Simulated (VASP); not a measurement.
# CdTe (P6_3mc) in VASP: further runs

Runs on CdTe. Level: r2SCAN. Tasks: single point.

All numbers are computed with VASP 6.6.1; they aren't measurements. Logs are shortened: lines on timing, memory, paths and dates and some standing lists are left out, and cuts for length are marked.

## (1) Starting point

The structure is hexagonal, space group P6_3mc (No. 186). The conventional cell has a = 4.633 Å, b = 4.633 Å, c = 7.602 Å, α = 90.00°, β = 90.00°, γ = 120.00°. Around Te (site symmetry 3m) lie 4 Cd at 2.84 to 2.85 Å. Around Cd (site symmetry 3m) lie 4 Te at 2.84 to 2.85 Å.

Measurements of this composition are mostly on another form, of space group No. 216.

## (2) Single point, r2SCAN

INCAR reads:

```
PREC = Accurate
ENCUT = 400
EDIFF = 0.001
ISMEAR = 0
SIGMA = 0.05
LREAL = F
LASPH = T
NELM = 100
ALGO = Normal
ISIF = 2
LWAVE = F
LCHARG = F
METAGGA = R2SCAN
LMIXTAU = T
NBANDS = 26
ADDGRID = F
```

KPOINTS reads:

```
regular mesh
0
Gamma
  6 6 3
```

POSCAR reads:

```
CdTe
1.0
    4.6332671542      0.0000000000      0.0000000000
   -2.3166335771      4.0125270580      0.0000000000
    0.0000000000      0.0000000000      7.6024321800
Te Cd
2 2
Direct
    0.6312480000      0.3140710000      0.8723160000
    0.3231920000      0.6621250000      0.3836760000
    0.6530250000      0.3292040000      0.5078560000
    0.3374040000      0.6721380000      0.0060030000
```

Potentials or basis: VASP PAW PBE potentials, release 64 (Te, Cd).

Command:

```console
cat potpaw_PBE.64/Te/POTCAR potpaw_PBE.64/Cd/POTCAR > POTCAR
mpirun -np 1 vasp_std > vasp.out
```

OUTCAR:

```text
PREC = Accurate
   ENCUT = 400
   EDIFF = 0.001
   ISMEAR = 0
   LREAL = F
   LASPH = T
   NELM = 100
   ISIF = 2
   METAGGA = R2SCAN

 Found     56 irreducible k-points:

 Following reciprocal coordinates:
            Coordinates               Weight
  0.000000  0.000000  0.000000      1.000000
  0.166667  0.000000  0.000000      2.000000
  0.000000  0.166667  0.000000      2.000000
 -0.166667  0.166667  0.000000      2.000000
  0.333333  0.000000  0.000000      2.000000
  0.000000  0.333333  0.000000      2.000000
   k-points           NKPTS =     56   k-points in BZ     NKDIM =     56   number of bands    NBANDS=     26
   number of dos      NEDOS =    301   number of ions     NIONS =      4
   total plane-waves  NPLWV =  45000
   dimension x,y,z NGX =    30 NGY =   30 NGZ =   50
   dimension x,y,z NGXF=    60 NGYF=   60 NGZF=  100
   ions per type =               2   2
   NGX,Y,Z   is equivalent  to a cutoff of  10.76, 10.76, 10.93 a.u.
   NGXF,Y,Z  is equivalent  to a cutoff of  21.53, 21.53, 21.87 a.u.
 SYSTEM =  unknown system
   PREC   = accura    normal or accurate (medium, high low for compatibility)
   ISTART =      0    job   : 0-new  1-cont  2-samecut
   ICHARG =      2    charge: 1-file 2-atom 10-const
   ISPIN  =      1    spin polarized calculation?
   LNONCOLLINEAR =      F non collinear calculations
   LSORBIT =      F    spin-orbit coupling
   LASPH  =      T    aspherical Exc in radial PAW
   ENCUT  =  400.0 eV  29.40 Ry    5.42 a.u.   7.56  7.56 12.40*2*pi/ulx,y,z
   NELM   =    100;   NELMIN=  2; NELMDL= -5     # of ELM steps
   EDIFF  = 0.1E-02   stopping-criterion for ELM
   LREAL  =      F    real-space projection
   EDIFFG = 0.1E-01   stopping-criterion for IOM
   NSW    =      0    number of steps for IOM
   IBRION =     -1    ionic relax: 0-MD 1-quasi-New 2-CG
   NFREE  =      0    steps in history (QN), initial steepest desc. (CG)
   ISIF   =      2    stress and relaxation
   ISYM   =      2    0-nonsym 1-usesym 2-fastsym
   POTIM  = 0.5000    time-step for ionic-motion
   TEBEG  =    0.0;   TEEND  =   0.0 temperature during run
   PSTRESS=    0.0 pullay stress
   NELECT =      36.0000    total number of electrons
   NUPDOWN=      -1.0000    fix difference up-down
   EMIN   =  10.00;   EMAX   =-10.00  energy-range for DOS
   EFERMI =   0.00;   METHOD = LEGACY
   ISMEAR =     0;   SIGMA  =   0.05  broadening in eV -4-tet -1-fermi 0-gaus
   EFERMI_NEDOS =   21; number of points for ismear=-14 and -15
   IALGO  =     38    algorithm
   IMIX   =      4    mixing-type and parameters
     AMIX     =   0.40;   BMIX     =  1.00
     AMIX_MAG =   1.60;   BMIX_MAG =  1.00
  volume/ion in A,a.u.               =      35.33       238.45
  Fermi-wavevector in a.u.,A,eV,Ry     =   1.037743  1.961049 14.652250  1.076910
  Thomas-Fermi vector in A             =   2.172195
   LORBIT       =      0    0 simple, 1 ext, 2 COOP (PROOUT), +10 PAW based schemes
   METAGGA = R2SCAN    functional components
   LHFCALC =     F    Hartree Fock is set to
   AEXX    =    0.0000 exact exchange contribution
   IVDW    =     0    specifies the selected vdW correction
   LEPSILON=     F    determine dielectric tensor
   LRPA    =     F    only Hartree local field effects (RPA)
 non-spin polarized calculation
 Gauss-broadening in eV      SIGMA  =   0.05
  energy-cutoff  :      400.00
  volume of cell :      141.34
 maximum number of plane-waves:      2583
   NGX = 15   NGY = 15   NGZ = 25

 number of electron      35.9999998 magnetization

 Free energy of the ion-electron system (eV)
  ---------------------------------------------------
  ext. energy  EPLUGINS =         0.00000000
  ---------------------------------------------------
  free energy    TOTEN  =       -93.20413864 eV

  energy without entropy =      -93.20413864  energy(sigma->0) =      -93.20413864

 E-fermi :   2.0423     XC(G=0):  -8.9318

 val. band max:        1.8315118333   @ k =   0.0000   0.0000   0.0000
 cond. band min:       2.9622867477   @ k =   0.0000   0.0000   0.0000
 fundamental gap:      1.1307749145
 Fermi energy:         2.0422704907

 k-point     1 :       0.0000    0.0000    0.0000
  band No.  band energies     occupation
      1      -9.5747      2.00000
      2      -9.1886      2.00000
      3      -6.7158      2.00000
      4      -6.7032      2.00000
      5      -6.6657      2.00000
      6      -6.6459      2.00000
[... 18 lines left out ...]
     25       8.1631      0.00000
     26       9.4531      0.00000

 k-point     2 :       0.1667    0.0000    0.0000
  band No.  band energies     occupation
      1      -9.4929      2.00000
      2      -9.1530      2.00000
      3      -6.7033      2.00000
      4      -6.6906      2.00000
      5      -6.6261      2.00000
      6      -6.6160      2.00000
[... 18 lines left out ...]
     25       8.6041      0.00000
     26       8.7981      0.00000

 k-point     3 :       0.0000    0.1667    0.0000
  band No.  band energies     occupation
      1      -9.4877      2.00000
      2      -9.1527      2.00000
      3      -6.6919      2.00000
      4      -6.6665      2.00000
      5      -6.6346      2.00000
      6      -6.6144      2.00000
[... 18 lines left out ...]
     25       8.5681      0.00000
     26       8.6887      0.00000

 k-point     4 :      -0.1667    0.1667    0.0000
  band No.  band energies     occupation
      1      -9.4880      2.00000
      2      -9.1523      2.00000
      3      -6.6956      2.00000
      4      -6.6649      2.00000
      5      -6.6314      2.00000
      6      -6.6165      2.00000
[... 18 lines left out ...]
     25       8.5805      0.00000
     26       8.6931      0.00000

 k-point     5 :       0.3333    0.0000    0.0000
  band No.  band energies     occupation
      1      -9.3205      2.00000
      2      -9.0908      2.00000
      3      -6.6802      2.00000
      4      -6.6702      2.00000
      5      -6.5856      2.00000
      6      -6.5500      2.00000
[... 18 lines left out ...]
     25       9.1782      0.00000
     26       9.4936      0.00000

 k-point     6 :       0.0000    0.3333    0.0000
  band No.  band energies     occupation
      1      -9.3012      2.00000
      2      -9.0936      2.00000
      3      -6.6526      2.00000
      4      -6.6276      2.00000
      5      -6.5777      2.00000
      6      -6.5463      2.00000
[... 18 lines left out ...]
     25       8.9647      0.00000
     26       9.6274      0.00000

 [... further k-points ...]

------------------------ aborting loop because EDIFF is reached ----------------------------------------

  FORCE on cell =-STRESS in cart. coord.  units (eV):
  Direction    XX          YY          ZZ          XY          YZ          ZX
  --------------------------------------------------------------------------------------
  -------------------------------------------------------------------------------------
  Total       -0.4073651      0.4312644      0.3971702     -0.5604756     -0.2977704     -0.2200237
  in kB       -4.6178152      4.8887327      4.5022477     -6.3534475     -3.3754702     -2.4941473
  external PRESSURE =       1.5910551 kB  Pullay stress =       0.0000000 kB

 VOLUME and BASIS-vectors are now :
 -----------------------------------------------------------------------------
  energy-cutoff  :      400.00
  volume of cell :      141.34
      direct lattice vectors                 reciprocal lattice vectors
     4.633267154  0.000000000  0.000000000     0.215830421  0.124609752  0.000000000
    -2.316633577  4.012527058  0.000000000     0.000000000  0.249219503  0.000000000
     0.000000000  0.000000000  7.602432180     0.000000000  0.000000000  0.131536852

 POSITION                                       TOTAL-FORCE (eV/Angst)
 -----------------------------------------------------------------------------------
      2.19715      1.26022      6.63172         0.372124      0.364917      0.423153
     -0.03647      2.65679      2.91687        -0.088667     -0.002884     -0.260376
      2.26299      1.32094      3.86094         0.063272     -0.014865     -0.257828
      0.00619      2.69697      0.04564        -0.346730     -0.347168      0.095051
 -----------------------------------------------------------------------------------
    total drift:                               -0.004389     -0.003835     -0.002138

  FREE ENERGIE OF THE ION-ELECTRON SYSTEM (eV)
  ---------------------------------------------------
  free  energy   TOTEN  =       -93.2041386418 eV

  energy  without entropy=      -93.2041386418  energy(sigma->0) =      -93.20413864
```

Wall time 4.6 min (1 thread of Intel Xeon 6975P-C (Granite Rapids), shared host); peak memory 0.28 GiB.

These settings aren't checked as converged: the numbers below hold their error.

Results:

```yaml
Free_energy: -93.2041 eV
Pressure: 0.2 GPa
Largest_force: 0.671 eV/Å
Band_gap_on_the_k_mesh: 1.13 eV, direct
```

Caveat: the PAW data sets were made with another functional, which shifts forces and pressure a little; spin-orbit coupling is left out, which moves the levels of the heavy elements.

## (3) Single point, r2SCAN

Changes to INCAR since step 2:

```diff
@@ -2,3 +2,3 @@
 ENCUT = 400
-EDIFF = 0.001
+EDIFF = 1E-4
 ISMEAR = 0
```

KPOINTS is that of step 2.

POSCAR reads:

```
CdTe
1.0
    4.6332671542      0.0000000000      0.0000000000
   -2.3166335771      4.0125270580      0.0000000000
    0.0000000000      0.0000000000      7.6024321800
Te Cd
2 2
Direct
    0.6666666667      0.3333333333      0.8746354400
    0.3333333333      0.6666666667      0.3746354400
    0.6666666667      0.3333333333      0.5003645600
    0.3333333333      0.6666666667      0.0003645600
```

Potentials or basis: VASP PAW PBE potentials, release 64 (Te, Cd).

Command:

```console
cat potpaw_PBE.64/Te/POTCAR potpaw_PBE.64/Cd/POTCAR > POTCAR
mpirun -np 1 vasp_std > vasp.out
```

Wall time 1.8 min (1 thread of Intel Xeon 6975P-C (Granite Rapids), shared host); peak memory 0.22 GiB.

The run converged, but some of its settings lie outside the range that counts as converged, so its numbers aren't taken as properties of the crystal.

Results:

```yaml
Free_energy: -93.2688 eV
Pressure: -0.2 GPa
Band_gap_on_the_k_mesh: 1.20 eV, direct
```

Caveat: the PAW data sets were made with another functional, which shifts forces and pressure a little; spin-orbit coupling is left out, which moves the levels of the heavy elements.

## (4) Single point, r2SCAN

INCAR is that of step 3.

KPOINTS is that of step 3.

POSCAR reads:

```
CdTe
1.0
    4.6332671542      0.0000000000      0.0000000000
   -2.3166335771      4.0125270580      0.0000000000
    0.0000000000      0.0000000000      7.6024321800
Te Cd
2 2
Direct
    0.6312480000      0.3140710000      0.8723160000
    0.3231920000      0.6621250000      0.3836760000
    0.6530250000      0.3292040000      0.5078560000
    0.3374040000      0.6721380000      0.0060030000
```

Potentials or basis: VASP PAW PBE potentials, release 64 (Te, Cd).

Command:

```console
cat potpaw_PBE.64/Te/POTCAR potpaw_PBE.64/Cd/POTCAR > POTCAR
mpirun -np 1 vasp_std > vasp.out
```

OUTCAR:

```text
PREC = Accurate
   ENCUT = 400
   EDIFF = 1E-4
   ISMEAR = 0
   LREAL = F
   LASPH = T
   NELM = 100
   ISIF = 2
   METAGGA = R2SCAN

 Found     56 irreducible k-points:

 Following reciprocal coordinates:
            Coordinates               Weight
  0.000000  0.000000  0.000000      1.000000
  0.166667  0.000000  0.000000      2.000000
  0.000000  0.166667  0.000000      2.000000
 -0.166667  0.166667  0.000000      2.000000
  0.333333  0.000000  0.000000      2.000000
  0.000000  0.333333  0.000000      2.000000
   k-points           NKPTS =     56   k-points in BZ     NKDIM =     56   number of bands    NBANDS=     26
   number of dos      NEDOS =    301   number of ions     NIONS =      4
   total plane-waves  NPLWV =  45000
   dimension x,y,z NGX =    30 NGY =   30 NGZ =   50
   dimension x,y,z NGXF=    60 NGYF=   60 NGZF=  100
   ions per type =               2   2
   NGX,Y,Z   is equivalent  to a cutoff of  10.76, 10.76, 10.93 a.u.
   NGXF,Y,Z  is equivalent  to a cutoff of  21.53, 21.53, 21.87 a.u.
 SYSTEM =  unknown system
   PREC   = accura    normal or accurate (medium, high low for compatibility)
   ISTART =      0    job   : 0-new  1-cont  2-samecut
   ICHARG =      2    charge: 1-file 2-atom 10-const
   ISPIN  =      1    spin polarized calculation?
[... 55 lines left out ...]

 val. band max:        1.8378340457   @ k =   0.0000   0.0000   0.0000
 cond. band min:       2.9827746227   @ k =   0.0000   0.0000   0.0000
 fundamental gap:      1.1449405771
 Fermi energy:         2.0444925185

 k-point     1 :       0.0000    0.0000    0.0000
  band No.  band energies     occupation
      1      -9.5600      2.00000
      2      -9.1761      2.00000
      3      -6.7142      2.00000
      4      -6.7018      2.00000
      5      -6.6628      2.00000
      6      -6.6441      2.00000
[... 163 lines left out ...]
     25       8.9668      0.00000
     26       9.6403      0.00000

 [... further k-points ...]

------------------------ aborting loop because EDIFF is reached ----------------------------------------

  FORCE on cell =-STRESS in cart. coord.  units (eV):
  Direction    XX          YY          ZZ          XY          YZ          ZX
  --------------------------------------------------------------------------------------
  -------------------------------------------------------------------------------------
  Total       -0.5933741      0.2670504      0.2422024     -0.5799484     -0.3067244     -0.2292144
  in kB       -6.7263781      3.0272341      2.7455610     -6.5741869     -3.4769709     -2.5983322
  external PRESSURE =      -0.3178610 kB  Pullay stress =       0.0000000 kB

 VOLUME and BASIS-vectors are now :
 -----------------------------------------------------------------------------
  energy-cutoff  :      400.00
  volume of cell :      141.34
      direct lattice vectors                 reciprocal lattice vectors
     4.633267154  0.000000000  0.000000000     0.215830421  0.124609752  0.000000000
    -2.316633577  4.012527058  0.000000000     0.000000000  0.249219503  0.000000000
     0.000000000  0.000000000  7.602432180     0.000000000  0.000000000  0.131536852

 POSITION                                       TOTAL-FORCE (eV/Angst)
 -----------------------------------------------------------------------------------
      2.19715      1.26022      6.63172         0.366738      0.361094      0.423548
     -0.03647      2.65679      2.91687        -0.089187     -0.004784     -0.261047
      2.26299      1.32094      3.86094         0.059559     -0.016816     -0.255320
      0.00619      2.69697      0.04564        -0.337110     -0.339495      0.092819
 -----------------------------------------------------------------------------------
    total drift:                                0.001925      0.002361      0.003891

  FREE ENERGIE OF THE ION-ELECTRON SYSTEM (eV)
  ---------------------------------------------------
  free  energy   TOTEN  =       -93.2058215178 eV

  energy  without entropy=      -93.2058215177  energy(sigma->0) =      -93.20582152
```

It took 5.8 min on 1 thread of Intel Xeon 6975P-C (Granite Rapids), shared host; peak memory 0.28 GiB.

The run converged, but some of its settings lie outside the range that counts as converged, so its numbers aren't taken as properties of the crystal.

Results:

- Free energy: -93.2058 eV
- Pressure: 0.0 GPa
- Largest force: 0.667 eV/Å
- Band gap on the k mesh: 1.15 eV, direct

Caveat: the PAW data sets were made with another functional, which shifts forces and pressure a little; spin-orbit coupling is left out, which moves the levels of the heavy elements.

## (5) Single point, r2SCAN

Changes to INCAR since step 4:

```diff
@@ -2,3 +2,3 @@
 ENCUT = 400
-EDIFF = 1E-4
+EDIFF = 1E-5
 ISMEAR = 0
```

KPOINTS is that of step 4.

POSCAR reads:

```
CdTe
1.0
    4.6332671542      0.0000000000      0.0000000000
   -2.3166335771      4.0125270580      0.0000000000
    0.0000000000      0.0000000000      7.6024321800
Te Cd
2 2
Direct
    0.6666666667      0.3333333333      0.8746354400
    0.3333333333      0.6666666667      0.3746354400
    0.6666666667      0.3333333333      0.5003645600
    0.3333333333      0.6666666667      0.0003645600
```

Potentials or basis: VASP PAW PBE potentials, release 64 (Te, Cd).

Command:

```console
cat potpaw_PBE.64/Te/POTCAR potpaw_PBE.64/Cd/POTCAR > POTCAR
mpirun -np 1 vasp_std > vasp.out
```

OUTCAR:

```text
PREC = Accurate
   ENCUT = 400
   EDIFF = 1E-5
   ISMEAR = 0
   LREAL = F
   LASPH = T
   NELM = 100
   ISIF = 2
   METAGGA = R2SCAN

 Found     14 irreducible k-points:

 Following reciprocal coordinates:
            Coordinates               Weight
  0.000000  0.000000  0.000000      1.000000
  0.166667  0.000000  0.000000      6.000000
  0.333333  0.000000  0.000000      6.000000
  0.500000  0.000000  0.000000      3.000000
[... 253 lines left out ...]

  FORCE on cell =-STRESS in cart. coord.  units (eV):
  Direction    XX          YY          ZZ          XY          YZ          ZX
  --------------------------------------------------------------------------------------
  -------------------------------------------------------------------------------------
  Total       -0.2176845     -0.2176845     -0.2392119      0.0000000      0.0000000      0.0000000
  in kB       -2.4676304     -2.4676304     -2.7116616      0.0000000      0.0000000      0.0000000
  external PRESSURE =      -2.5489741 kB  Pullay stress =       0.0000000 kB

 VOLUME and BASIS-vectors are now :
 -----------------------------------------------------------------------------
  energy-cutoff  :      400.00
  volume of cell :      141.34
      direct lattice vectors                 reciprocal lattice vectors
     4.633267154  0.000000000  0.000000000     0.215830421  0.124609752  0.000000000
    -2.316633577  4.012527058  0.000000000     0.000000000  0.249219503  0.000000000
     0.000000000  0.000000000  7.602432180     0.000000000  0.000000000  0.131536852

 POSITION                                       TOTAL-FORCE (eV/Angst)
 -----------------------------------------------------------------------------------
      2.31663      1.33751      6.64936         0.000000     -0.000000     -0.000736
     -0.00000      2.67502      2.84814        -0.000000     -0.000000     -0.000736
      2.31663      1.33751      3.80399         0.000000     -0.000000      0.000736
     -0.00000      2.67502      0.00277        -0.000000      0.000000      0.000736
 -----------------------------------------------------------------------------------
    total drift:                                0.000000      0.000000     -0.006061

  FREE ENERGIE OF THE ION-ELECTRON SYSTEM (eV)
  ---------------------------------------------------
  free  energy   TOTEN  =       -93.2691285646 eV

  energy  without entropy=      -93.2691285646  energy(sigma->0) =      -93.26912856
```

stdout:

```text
POSCAR found type information on POSCAR TeCd
 POSCAR found :  2 types and       4 ions
 scaLAPACK will be used
 -----------------------------------------------------------------------------
|                                                                             |
|                                                                             |
|     You enforced a specific xc type in the INCAR file but a different       |
|     I HOPE YOU KNOW WHAT YOU ARE DOING!                                     |
|                                                                             |
 -----------------------------------------------------------------------------

 LDA part: xc-table for (None), standard interpolation
 POSCAR, INCAR and KPOINTS ok, starting setup
 FFT: planning ... GRIDC
 FFT: planning ... GRID_SOFT
 FFT: planning ... GRID
 WAVECAR not read
 entering main loop
```

It took 2 min on 1 thread of Intel Xeon 6975P-C (Granite Rapids), shared host; peak memory 0.21 GiB.

These settings aren't checked as converged: the numbers below hold their error.

Results:

```yaml
Free_energy: -93.2691 eV
Pressure: -0.3 GPa
Band_gap_on_the_k_mesh: 1.19 eV, direct
```

Caveat: the PAW data sets were made with another functional, which shifts forces and pressure a little; spin-orbit coupling is left out, which moves the levels of the heavy elements.
